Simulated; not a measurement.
Input and command of a calculation (plane waves; scalar-relativistic PAW potentials unless the input names others):

```yaml
crystal:
  lattice:
    - [3.579445, -3.227645, 0.0]
    - [3.579445, 3.227645, 0.0]
    - [-0.7818911305, 0.0, 4.0025240002]
  atoms:
    - { symbol: H, position: [0.2693509748, 0.2693509748, 0.5487398354] }
    - { symbol: H, position: [0.7306490252, 0.7306490252, 0.4512601646] }
    - { symbol: H, position: [0.2142837207, 0.4896399596, 0.2273084281] }
    - { symbol: H, position: [0.5103600404, 0.7857162793, 0.7726915719] }
    - { symbol: H, position: [0.7857162793, 0.5103600404, 0.7726915719] }
    - { symbol: H, position: [0.4896399596, 0.2142837207, 0.2273084281] }
    - { symbol: C, position: [0.0799891429, 0.0799891429, 0.083420925] }
    - { symbol: C, position: [0.9200108571, 0.9200108571, 0.916579075] }
    - { symbol: C, position: [0.2721810248, 0.2721810248, 0.2804067217] }
    - { symbol: C, position: [0.7278189752, 0.7278189752, 0.7195932783] }
basis:
  ecutwfc: 420
kpoints:
  mp_grid: { grid: [6, 6, 6] }
hamiltonian:
  xc: pbe
  dispersion: d3bj
  hubbard: { sites: [{ species: C, l: f, u_eff: 4.0 }] }
scf:
  occupations: { method: gaussian, width: 0.02 }
  max_iter: 60
output:
  forces: true
  eigenvalues: true
  stress: true
```

```bash
dft run input.yaml --threads 2 --pin off --max-ram 5120MiB --backend cpu --events-out ev --progress --plain --runs-dir out
```

Question: Will this input run?

Answer: The program refuses it, because of a U on a shell that isn't there (hamiltonian.hubbard: not typed → {"sites": [{"species": "C", "l": "f", "u_eff": 4.0}]}). Without that key it is accepted.

Abridged log:
```
Error: inconsistent input (hamiltonian.hubbard.sites[].l, hamiltonian.hubbard.sites[].shell): the file of C doesn't list 4f, and it can't be added: PBE doesn't bind the shell 4f of the free atom, whose level lies at +1.13 eV. Type an atom or ion with it (hamiltonian.pseudopotentials.projection_atoms), take another file or name another shell
```